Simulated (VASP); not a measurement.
# InGaP2 (R3m) in VASP: notebook, part 3 of 3

VASP 6.6.1.

## Step 10: Electric field gradients, BEEF-vdW

File INCAR:

```
SYSTEM = InGaP2
PREC = Accurate ; ENCUT = 520
EDIFF = 1E-8 ; ISMEAR = -1
SIGMA = 0.02 ; LREAL = .FALSE.
LASPH = .TRUE. ; NELM = 100
ALGO = Normal ; ISIF = 2
LWAVE = .FALSE. ; LCHARG = .FALSE.
GGA = BF ; LUSE_VDW = .TRUE.
ZAB_VDW = -1.8867 ; LEFG = .TRUE.
```

File InGaP2.cif:

```cif
data_InGaP2
_cell_length_a 4.05474353
_cell_length_b 4.05474353
_cell_length_c 19.90302832
_cell_angle_alpha 90.00000000
_cell_angle_beta 90.00000000
_cell_angle_gamma 120.00000000
_space_group_name_H-M_alt 'R3m'
_space_group_name_Hall 'R 3 -2"'
_space_group_IT_number 160
loop_
_space_group_symop_operation_xyz
'x,y,z'
'-y,x-y,z'
'-x+y,-x,z'
'-y,-x,z'
'-x+y,y,z'
'x,x-y,z'
'x+2/3,y+1/3,z+1/3'
'-y+2/3,x-y+1/3,z+1/3'
'-x+y+2/3,-x+1/3,z+1/3'
'-y+2/3,-x+1/3,z+1/3'
'-x+y+2/3,y+1/3,z+1/3'
'x+2/3,x-y+1/3,z+1/3'
'x+1/3,y+2/3,z+2/3'
'-y+1/3,x-y+2/3,z+2/3'
'-x+y+1/3,-x+2/3,z+2/3'
'-y+1/3,-x+2/3,z+2/3'
'-x+y+1/3,y+2/3,z+2/3'
'x+1/3,x-y+2/3,z+2/3'
loop_
_atom_site_label
_atom_site_type_symbol
_atom_site_symmetry_multiplicity
_atom_site_Wyckoff_symbol
_atom_site_fract_x
_atom_site_fract_y
_atom_site_fract_z
_atom_site_occupancy
In1 In 3 a 0.3333333333 0.6666666667 0.1669136667 1
Ga1 Ga 3 a 0.0000000000 0.0000000000 0.0002190000 1
P1 P 3 a 0.3333333333 0.6666666667 0.2966246667 1
P2 P 3 a 0.0000000000 0.0000000000 0.1195750000 1
```

File KPOINTS:

```
Automatic mesh
0
G
  8 8 2
  0 0 0
```

File POSCAR:

```
In Ga P 
 1.0000000000000000
     4.0547435299999997    0.0000000000000000    0.0000000000000000
    -2.0273717649999989    3.5115109028105902    0.0000000000000000
     0.0000000000000000    0.0000000000000000   19.9030283200000007
 In  Ga  P  
   3   3   6
Cartesian
 -0.0000000002027365  2.3410072686574437  3.3220874353251411
  4.0547435297972623  0.0000000001170504  9.9564302086584746
  2.0273717647972629  1.1705036343872468 16.5907729819918082
  0.0000000000000000  0.0000000000000000  0.0043587632020800
  2.0273717650000003  1.1705036342701967  6.6387015365354136
  0.0000000000000007  2.3410072685403933 13.2730443098687463
 -0.0000000002027365  2.3410072686574437  5.9037291417406612
  4.0547435297972623  0.0000000001170504 12.5380719150739957
  2.0273717647972629  1.1705036343872468 19.1724146884073257
  0.0000000000000000  0.0000000000000000  2.3799046113640001
  2.0273717650000003  1.1705036342701967  9.0142473846973328
  0.0000000000000007  2.3410072685403933 15.6485901580306663
```

Potentials or basis: VASP PAW PBE potentials, release 64 (In_d, Ga_d, P).

Command:

```
$ ase convert -i cif -o vasp InGaP2.cif POSCAR
$ cat potpaw_PBE.64/In_d/POTCAR potpaw_PBE.64/Ga_d/POTCAR potpaw_PBE.64/P/POTCAR > POTCAR
$ mpirun -np 1 vasp_std > vasp.out
```

OUTCAR:

```text
SYSTEM = InGaP2
   PREC = Accurate
   ENCUT = 520
   EDIFF = 1E-8
   ISMEAR = -1
   LREAL = .FALSE.
   LASPH = .TRUE.
   NELM = 100
   ISIF = 2
   GGA = BF

 ion  position               nearest neighbor table
   1  0.333  0.667  0.167-  10 2.52  10 2.52  10 2.52   7 2.58
   2  1.000  0.000  0.500-  11 2.52  11 2.52  11 2.52   8 2.58
   3  0.667  0.333  0.834-  12 2.52  12 2.52  12 2.52   9 2.58
   4  0.000  0.000  0.000-  10 2.38   9 2.45   9 2.45   9 2.45
   5  0.667  0.333  0.334-  11 2.38   7 2.45   7 2.45   7 2.45
   6  0.333  0.667  0.667-  12 2.38   8 2.45   8 2.45   8 2.45
   7  0.333  0.667  0.297-   5 2.45   5 2.45   5 2.45   1 2.58
   8  1.000  0.000  0.630-   6 2.45   6 2.45   6 2.45   2 2.58
   9  0.667  0.333  0.963-   4 2.45   4 2.45   4 2.45   3 2.58
  10  0.000  0.000  0.120-   4 2.38   1 2.52   1 2.52   1 2.52
  11  0.667  0.333  0.453-   5 2.38   2 2.52   2 2.52   2 2.52
  12  0.333  0.667  0.786-   6 2.38   3 2.52   3 2.52   3 2.52

  LATTYP: Found a hexagonal cell.
 ALAT       =     4.0547435300
 C/A-ratio  =     4.9085788467

  Lattice vectors:

 A1 = (   4.0547435300,   0.0000000000,   0.0000000000)
 A2 = (  -2.0273717650,   3.5115109028,   0.0000000000)
 A3 = (   0.0000000000,   0.0000000000,  19.9030283200)

Analysis of symmetry for initial positions (statically):
=====================================================================
 Subroutine PRICEL returns following result:

  LATTYP: Found a trigonal (rhomboedric) cell.
 ALAT       =     7.0352554371
 COS(alpha) =     0.8339124639

  Lattice vectors:

 A1 = (   2.0273717650,  -1.1705036343,  -6.6343427733)
 A2 = (  -2.0273717650,  -1.1705036343,  -6.6343427733)
 A3 = (   0.0000000000,   2.3410072685,  -6.6343427733)

   3 primitive cells build up your supercell.

 Routine SETGRP: Setting up the symmetry group for a
 hexagonal supercell.

 Subroutine GETGRP returns: Found  6 space group operations
 (whereof  6 operations were pure point group operations)
 out of a pool of 24 trial point group operations.

The static configuration has the point symmetry C_3v.

Analysis of symmetry for dynamics (positions and initial velocities):
=====================================================================
 Subroutine PRICEL returns following result:

  LATTYP: Found a trigonal (rhomboedric) cell.
 ALAT       =     7.0352554371
 COS(alpha) =     0.8339124639

  Lattice vectors:

 A1 = (   2.0273717650,  -1.1705036343,  -6.6343427733)
 A2 = (  -2.0273717650,  -1.1705036343,  -6.6343427733)
 A3 = (   0.0000000000,   2.3410072685,  -6.6343427733)

   3 primitive cells build up your supercell.

 Routine SETGRP: Setting up the symmetry group for a
 hexagonal supercell.

 Subroutine GETGRP returns: Found  6 space group operations
 (whereof  6 operations were pure point group operations)
 out of a pool of 24 trial point group operations.

[... 152 lines left out ...]
 cond. band min:       5.0096068882   @ k =   0.0000   0.0000   0.0000
 fundamental gap:      0.5959511614
 Fermi energy:         4.7190032106

 k-point     1 :       0.0000    0.0000    0.0000
  band No.  band energies     occupation
      1     -10.6629      2.00000
      2     -10.6619      2.00000
      3     -10.6619      2.00000
      4     -10.6132      2.00000
      5     -10.6132      2.00000
      6     -10.6129      2.00000
[... 1329 lines left out ...]
     63       9.1266      0.00000
     64       9.3495      0.00000

------------------------ aborting loop because EDIFF is reached ----------------------------------------

  FORCE on cell =-STRESS in cart. coord.  units (eV):
  Direction    XX          YY          ZZ          XY          YZ          ZX
  --------------------------------------------------------------------------------------
  -------------------------------------------------------------------------------------
  Total        1.1638228      1.1638228      1.3019875      0.0000000      0.0000000      0.0000000
  in kB        6.5799241      6.5799241      7.3610680      0.0000000      0.0000000      0.0000000
  external PRESSURE =       6.8403054 kB  Pullay stress =       0.0000000 kB

 VOLUME and BASIS-vectors are now :
 -----------------------------------------------------------------------------
  energy-cutoff  :      520.00
  volume of cell :      283.38
      direct lattice vectors                 reciprocal lattice vectors
     4.054743530  0.000000000  0.000000000     0.246624723  0.142388850  0.000000000
    -2.027371765  3.511510903  0.000000000     0.000000000  0.284777700  0.000000000
     0.000000000  0.000000000 19.903028320     0.000000000  0.000000000  0.050243610

 POSITION                                       TOTAL-FORCE (eV/Angst)
 -----------------------------------------------------------------------------------
     -0.00000      2.34101      3.32209        -0.000000      0.000000      0.063880
      4.05474      0.00000      9.95643        -0.000000      0.000000      0.063880
      2.02737      1.17050     16.59077        -0.000000      0.000000      0.063880
      0.00000      0.00000      0.00436        -0.000000     -0.000000     -0.004278
      2.02737      1.17050      6.63870         0.000000     -0.000000     -0.004278
      0.00000      2.34101     13.27304        -0.000000     -0.000000     -0.004278
     -0.00000      2.34101      5.90373         0.000000      0.000000     -0.032301
      4.05474      0.00000     12.53807         0.000000      0.000000     -0.032301
      2.02737      1.17050     19.17241         0.000000      0.000000     -0.032301
      0.00000      0.00000      2.37990        -0.000000      0.000000     -0.027301
      2.02737      1.17050      9.01425        -0.000000     -0.000000     -0.027301
      0.00000      2.34101     15.64859        -0.000000      0.000000     -0.027301
 -----------------------------------------------------------------------------------
    total drift:                               -0.000002      0.000002     -0.010970

  FREE ENERGIE OF THE ION-ELECTRON SYSTEM (eV)
  ---------------------------------------------------
  free  energy   TOTEN  =       -24.2874661743 eV

  energy  without entropy=      -24.2874661695  energy(sigma->0) =      -24.28746617

Total vdW correction in eV:     18.9477343

 Electric field gradients (V/A^2)
---------------------------------------------------------------------
 ion       V_xx      V_yy      V_zz      V_xy      V_xz      V_yz
---------------------------------------------------------------------
   1      -6.050    -6.049    12.098     0.001    -0.000     0.000
   2      -6.050    -6.049    12.098     0.001    -0.000     0.000
   3      -6.050    -6.049    12.098     0.001    -0.000     0.000
   4       6.834     6.838   -13.672     0.003     0.000    -0.000
   5       6.834     6.838   -13.672     0.003     0.000    -0.000
   6       6.834     6.838   -13.672     0.003     0.000    -0.000
   7       5.797     5.797   -11.595     0.000     0.000    -0.000
   8       5.797     5.797   -11.595     0.000     0.000    -0.000
   9       5.797     5.797   -11.595     0.000     0.000    -0.000
  10      -7.182    -7.181    14.363     0.000     0.000    -0.000
  11      -7.182    -7.181    14.363     0.000     0.000    -0.000
  12      -7.182    -7.181    14.363     0.000     0.000    -0.000
---------------------------------------------------------------------

 Electric field gradients after diagonalization (V/A^2)
 (convention: |V_zz| > |V_xx| > |V_yy|)
----------------------------------------------------------------------
 ion       V_xx      V_yy      V_zz     asymmetry (V_yy - V_xx)/ V_zz
----------------------------------------------------------------------
   1      -6.050    -6.048    12.098       0.000
   2      -6.050    -6.048    12.098       0.000
   3      -6.050    -6.048    12.098       0.000
   4       6.840     6.832   -13.672       0.001
   5       6.840     6.832   -13.672       0.001
   6       6.840     6.832   -13.672       0.001
   7       5.798     5.797   -11.595       0.000
   8       5.798     5.797   -11.595       0.000
   9       5.798     5.797   -11.595       0.000
  10      -7.182    -7.181    14.363       0.000
  11      -7.182    -7.181    14.363       0.000
  12      -7.182    -7.181    14.363       0.000
----------------------------------------------------------------------

           NMR quadrupolar parameters

 Cq : quadrupolar parameter    Cq=e*Q*V_zz/h
 eta: asymmetry parameters     (V_yy - V_xx)/ V_zz
 Q  : nuclear electric quadrupole moment in mb (millibarn)
----------------------------------------------------------------------
 ion       Cq(MHz)       eta       Q (mb)
----------------------------------------------------------------------
   1       0.029       0.000       1.000
   2       0.029       0.000       1.000
   3       0.029       0.000       1.000
   4      -0.033       0.001       1.000
   5      -0.033       0.001       1.000
   6      -0.033       0.001       1.000
   7      -0.028       0.000       1.000
   8      -0.028       0.000       1.000
   9      -0.028       0.000       1.000
  10       0.035       0.000       1.000
  11       0.035       0.000       1.000
  12       0.035       0.000       1.000
----------------------------------------------------------------------
```

Wall time 10 min (1 thread of AMD EPYC 7R43 (Zen 3), shared host); peak memory 1.1 GiB.

What came out:

| Item | Value |
| --- | --- |
| Free energy | -24.2875 eV |
| Pressure | 0.7 GPa |
| Largest force | 0.064 eV/Å |
| Band gap on the k mesh | 0.60 eV |

Forces in eV/Å, atoms in the order of the input:
```
In   0.000  0.000  0.064
In   0.000  0.000  0.064
In   0.000  0.000  0.064
Ga   0.000  0.000 -0.004
Ga   0.000  0.000 -0.004
Ga   0.000  0.000 -0.004
P    0.000  0.000 -0.032
P    0.000  0.000 -0.032
P    0.000  0.000 -0.032
P    0.000  0.000 -0.027
P    0.000  0.000 -0.027
P    0.000  0.000 -0.027
```

Electric field gradients, principal values (V/Å²):
```csv
atom,Vxx,Vyy,Vzz
1 In,-6.048,-6.050,12.098
2 In,-6.048,-6.050,12.098
3 In,-6.048,-6.050,12.098
4 Ga,6.832,6.840,-13.672
5 Ga,6.832,6.840,-13.672
6 Ga,6.832,6.840,-13.672
7 P,5.797,5.798,-11.595
8 P,5.797,5.798,-11.595
9 P,5.797,5.798,-11.595
10 P,-7.181,-7.182,14.363
11 P,-7.181,-7.182,14.363
12 P,-7.181,-7.182,14.363
```

Caveat: the PAW data sets were made with another functional, which shifts forces and pressure a little; spin-orbit coupling is left out, which moves the levels of the heavy elements.
